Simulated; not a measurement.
**Two runs on CrCoPt2**

The cell comes from COD entry 1525473, which wasn't checked; take it as a given geometry.

First run: DFT, PBE, PAW with the program's default frozen-core files, scalar-relativistic.

Command: `dft run input.yaml --threads 1 --pin off --max-ram 6144MiB --backend cpu --events-out ev --progress --plain --runs-dir out` The run took 3 min on 1 thread of Intel(R) Xeon(R) Platinum 8259CL CPU @ 2.50GHz (Skylake/Cascade Lake) (shared host).

```yaml
crystal:
  lattice:
    - [3.819, 0.0, 0.0]
    - [0.0, 3.819, 0.0]
    - [0.0, 0.0, 3.746]
  atoms:
    - { symbol: Cr, position: [0.0, 0.0, 0.0], spin: 3.0 }
    - { symbol: Co, position: [0.5, 0.5, 0.0], spin: 2.0 }
    - { symbol: Pt, position: [0.0, 0.5, 0.5] }
    - { symbol: Pt, position: [0.5, 0.0, 0.5] }
magnetization:
  spin_polarized: true
kpoints:
  mp_grid: { grid: [9, 9, 9] }
scf:
  occupations: { method: fermi_dirac, width: 0.05 }
hamiltonian:
  xc: pbe
  pseudopotentials: { kind: paw }
output:
  forces: true
  stress: true
  efg: { contact_densities: true }
  write_density: true
  write_potential: true
  elf: true
  volumetric_format: npy
relax:
  f_tol: 0.005
  max_steps: 80
  cell: {}
```

Result: converged; relaxed volume 13.822 Å³/atom; moment 1.11 μB; 70 SCF iterations in all.

No spin–orbit coupling, which matters for the heavy atoms here.

A second run of a changed input logged this at its end:

```
Error: invalid value for `kpoints.mp_grid.grid`: each dimension must be in 1..=255
```

Problem. What was wrong with the input?

Solution. A mesh with a zero or a mesh and a spacing, by this change (others could give a like log):
```diff
@@ -12,7 +12,8 @@
   spin_polarized: true
 kpoints:
-  mp_grid: { grid: [9, 9, 9] }
+  mp_grid: { grid: [0, 9, 9] }
 scf:
   occupations: { method: fermi_dirac, width: 0.05 }
+  max_iter: 80
 hamiltonian:
   xc: pbe
@@ -22,8 +23,4 @@
   stress: true
   efg: { contact_densities: true }
-  write_density: true
-  write_potential: true
-  elf: true
-  volumetric_format: npy
 relax:
   f_tol: 0.005
```
